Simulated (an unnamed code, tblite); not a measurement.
## A script for SnTePbSe (GFN1-xTB)

These are simulated results from tblite 0.8.0, not measurements. The cell began as a database structure and was relaxed with r2SCAN+rVV10 in plane waves (unnamed code). It may be hypothetical. All runs are without spin polarisation.

Space group R3m (No. 160), trigonal; a = 4.411 Å, c = 21.584 Å in the conventional setting, 30.31 Å³ an atom. Sn is surrounded by 3 Se at 3.00 Å and 3 Te at 3.17 Å; Te is surrounded by 3 Sn at 3.17 Å and 3 Pb at 3.20 Å; Pb is surrounded by 3 Se at 3.11 Å and 3 Te at 3.20 Å; Se is surrounded by 3 Sn at 3.00 Å and 3 Pb at 3.11 Å.

tblite solves periodic systems at the zone centre alone, so the script builds a cluster of 3×3×1 conventional cells (108 atoms), which folds in a coarse mesh of k points.

Input script:

```python
import json
from ase import Atoms
from ase.build import make_supercell
from ase.units import Bohr, GPa, Hartree
from tblite.interface import Calculator

atoms = Atoms(['Sn', 'Te', 'Pb', 'Se'],
              cell=[[2.205593, 1.2734, 7.194787], [-2.205593, 1.2734, 7.194787], [0.0, -2.5468, 7.194787]],
              scaled_positions=[[0.493689, 0.493689, 0.493689], [0.247907, 0.247907, 0.247907], [0.0047, 0.0047, 0.0047], [0.753703, 0.753703, 0.753703]],
              pbc=True)
cluster = make_supercell(atoms, [[0, 3, -3], [3, -3, 0], [-1, -1, -1]])
calc = Calculator('GFN1-xTB', cluster.numbers, cluster.positions / Bohr, lattice=cluster.cell[:] / Bohr, periodic=cluster.pbc)
calc.set('temperature', 0.02 / Hartree)
calc.set('max-iter', 150)
res = calc.singlepoint()
levels = res.get('orbital-energies') * Hartree
nv = round(res.get('orbital-occupations').sum() / 2)
cells = len(cluster) // len(atoms)
out = {'energy_per_cell': res.get('energy') * Hartree / cells, 'homo': levels[nv - 1], 'lumo': levels[nv],
       'stress': (-res.get('virial') * Hartree / cluster.get_volume() / GPa).tolist(), 'charges': res.get('charges')[:len(atoms)].tolist(), 'electrons': 2 * nv / cells}
json.dump(out, open('results.json', 'w'))
for key, value in out.items():
    print(key, value)
```

Command: `python run.py`.

Output:

```
------------------------------------------------------------
  cycle        total energy    energy error   density error
------------------------------------------------------------
      1     -306.1752367495  -3.0526820E+02   5.0211477E-01
      2     -309.9617682157  -3.7865315E+00   2.4823357E-01
      3     -311.2180116640  -1.2562434E+00   1.1069360E-01
      4     -311.2064024531   1.1609211E-02   8.6949337E-02
      5     -311.3605050525  -1.5410260E-01   4.3948056E-02
      6     -311.4067192485  -4.6214196E-02   5.4143201E-03
      7     -311.4080219631  -1.3027145E-03   2.6978740E-03
      8     -311.4080468091  -2.4845995E-05   3.0630391E-03
      9     -311.4083240837  -2.7727467E-04   4.9601970E-04
     10     -311.4083304931  -6.4094008E-06   1.2362943E-04
     11     -311.4083303871   1.0607209E-07   1.5849720E-04
     12     -311.4083306541  -2.6700042E-07   1.0001792E-04
     13     -311.4083309919  -3.3788820E-07   2.8200628E-05
     14     -311.4083310118  -1.9885135E-08   5.7323710E-06
------------------------------------------------------------

energy_per_cell -313.84638171728545
homo -8.712105645039076
lumo -7.364309117259629
stress [[-12.020370161910748, -0.00012786092507034052, 2.258495052316068e-06], [-0.00012786092507031902, -12.020536995544363, 1.142816994161631e-05], [2.2584950522632836e-06, 1.1428169941646082e-05, -12.410372760661645]]
charges [0.05292392359822673, -0.20953455687510678, 0.36721695712847446, -0.210620173696643]
electrons 20.0
```

The cycle table is in hartree for the whole cluster, and the lines after it are in eV (the energy for one cell). The printed stress is in GPa and positive in compression, and the pressure is its mean diagonal.

GFN1-xTB gives a gap of 1.35 eV. On the same cell, plane-wave PBE (unnamed code, 8×8×8 k points and the special points) gives a gap of 0.16 eV and r2SCAN a gap of 0.33 eV; on shared hosts these took about 36 and 67 core-seconds on the 4-atom cell. Spin-orbit coupling, left out in all these runs, can cut or reorder the gap by tenths of an eV, up to about 1 eV with Pb or Bi. xTB was fitted to molecules, so gaps, charges and pressures of solids can be far off, and the gap also depends on the size of the cluster.

The same script was run on cells scaled at fixed shape and fractional coordinates:

| volume (Å³/atom) | energy (meV/atom) | pressure (GPa, positive in compression) | gap (eV) |
| --- | --- | --- | --- |
| 26.67 | -174.8 | -2.12 | 0.77 |
| 28.49 | -115.7 | -7.98 | 1.13 |
| 30.31 | 0.0 | -12.15 | 1.35 |
| 32.13 | 154.5 | -14.79 | 1.32 |
| 33.95 | 325.4 | -15.23 | 1.24 |

The minimum lies beyond the smallest of these volumes.

xTB was fitted mostly to molecules, and a small cluster samples few k points, so gaps, pressures and kinks along a curve can be far from a solid's.

Spin-orbit coupling is left out; in compounds of Pb, Bi, Tl or Hg it can lower a gap by up to about 1 eV, split its edges or invert the bands.
